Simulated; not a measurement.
**Rh: a scan of SCF settings**

We look at Rh: an experimental structure (space group Fm-3m), with 1 atom per cell. Source: COD entry 9012958, which need not be the ambient phase.

```
CELL_PARAMETERS angstrom
0.00000 1.89785 1.89785
1.89785 0.00000 1.89785
1.89785 1.89785 0.00000
ATOMIC_POSITIONS crystal
Rh 0.00000 0.00000 0.00000
```

Site labels below count the atoms in this order, from 1.

The calculation used DFT, PBE, PAW, plane waves, scalar-relativistic (development build ahead of 0.2.0).

| Setting | Value |
| --- | --- |
| Plane-wave cutoff | 420 eV |
| k-point mesh | 14×14×14 (Γ-centred) |
| Occupations | Fermi–Dirac smearing, 0.1 eV |
| Valence electrons | 17 |
| Spin | off |

The starting density is a sum of atomic densities corrected by a trained network, so it is already close to self-consistency.

Command:
```sh
dft run input.yaml --threads 2 --pin off --max-ram 5120MiB --backend cpu --events-out ev --progress --plain --runs-dir out
```

Machine: 2 threads of Arm Neoverse V1, on a shared host.

One run per row. The search for lower states is off throughout, and rows that name a mixer don't switch to direct minimisation unless they say so. “A, then B” is a new run with the settings A changed by B. Counts include iterations that the program adds to test a close or to solve more bands, and some failed runs stop two short of their limit.

```tsv
settings	iteration limit	outcome	wall time (s)	result against the default run
default SCF settings	default	converged in 6 iterations	1.5	reference
cutoff 30 eV	100	input refused	0.06	inconsistent input (basis.ecutwfc, kpoints): the smallest per-k basis holds n_pw = 1 plane waves (k-point 0, counted from 0 among those solved) but the deck needs at least 10 band(s) per channel, [...]
linear mixing, β 0.2, Kerker	100	converged in 27 iterations	1.5	the same free energy
Anderson, β 0.8, backtracking line search	100	converged in 4 iterations	1.2	the same free energy
tetrahedron occupations	100	converged in 5 iterations	0.71	free energy shifted by +24.7 meV/atom, zero-width estimate shifted by +3.5 meV/atom, pressure 7.4 GPa against 7.8
Methfessel–Paxton smearing, width 0.05 eV	100	converged in 5 iterations	0.67	free energy shifted by +21.0 meV/atom, zero-width estimate shifted by -0.2 meV/atom, pressure 7.5 GPa against 7.8
2 bands beyond the filled ones	100	converged in 6 iterations	0.68	the same free energy
0 bands beyond the filled ones	100	input refused	0.05	inconsistent input (scf.n_extra_bands, scf.occupations.method): n_bands = 9 leaves no empty band above the 9 bands per channel that the deck's 17 electrons occupy, [...]
0 bands beyond the filled ones, then 12 bands beyond the filled ones	100	converged in 6 iterations	0.81	the same free energy
Anderson, β 1.0, history 2, no preconditioner	100	converged in 5 iterations	0.72	the same free energy
k-point mesh 7x7x7	100	converged in 6 iterations	0.32	free energy shifted by -56.4 meV/atom, pressure 6.6 GPa against 7.8
```

With the default settings (MSR1 mixing, preconditioner none) the run converges, with no gap on the k-mesh. At the default threshold and band count the same state takes 4 iterations at best (“Anderson, β 0.8, backtracking line search”) and 27 at worst (“linear mixing, β 0.2, Kerker”). 2 of 11 runs gave no result.
